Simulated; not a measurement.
Trends among crystals of one structure type (I4/mmm)

All 3 crystals share space group I4/mmm (No. 139) and the same kinds of sites, 4 atoms in the primitive cell. They are database entries and needn't be the stable phases. The set is a selection: crystals with no linear-response run were left out. Cells are relaxed by PAW under the functional.

Quantity: dielectric response and Born charges by linear response (direction means). Level: PBEsol, PAW on the program's default frozen-core files (fitted under PBE), scalar-relativistic.

| crystal | cell (conventional) | k mesh | smearing (eV) |
| --- | --- | --- | --- |
| HgF | a = 3.674, c = 10.888 Å | 8×8×8 | none |
| HgBr | a = 4.613, c = 11.172 Å | 6×6×6 | none |
| HgI | a = 4.839, c = 11.659 Å | 6×6×6 | none |

Question: Rank them by ε₀, lowest first.
A. HgI
B. HgF
C. HgBr

Answer: B (15.8), C (19.3), A (28.3).

All values:

```
crystal    ε∞  largest |Z*| (e)    ε₀
    HgF  4.79              1.72  15.8
   HgBr  6.51              1.79  19.3
    HgI  9.52              2.03  28.3
```

Limits of these numbers: frozen-core PAW files fitted under PBE, their cores solved anew for the functional of the run; no spin-orbit coupling on heavy atoms; no dispersion correction, so the spacing and stiffness between layers or molecules are poor; zone-boundary modes aren't tested; field response not resolved by the mesh (HgBr, HgI); semilocal gaps are low, so ε∞ comes out large.

Run times: 3 timed runs behind this (PBEsol phonon) took 2.5 to 9.4 min of wall time each, on one thread of AMD EPYC 9R45 (Zen 5) or Intel Xeon 6975P-C (Granite Rapids). Launch command: `dft run input.yaml --threads 1 --pin off --max-ram 3072MiB --backend cpu --events-out ev --progress --plain --runs-dir out`. The hosts were shared, so the times are rough. The program was a development build.
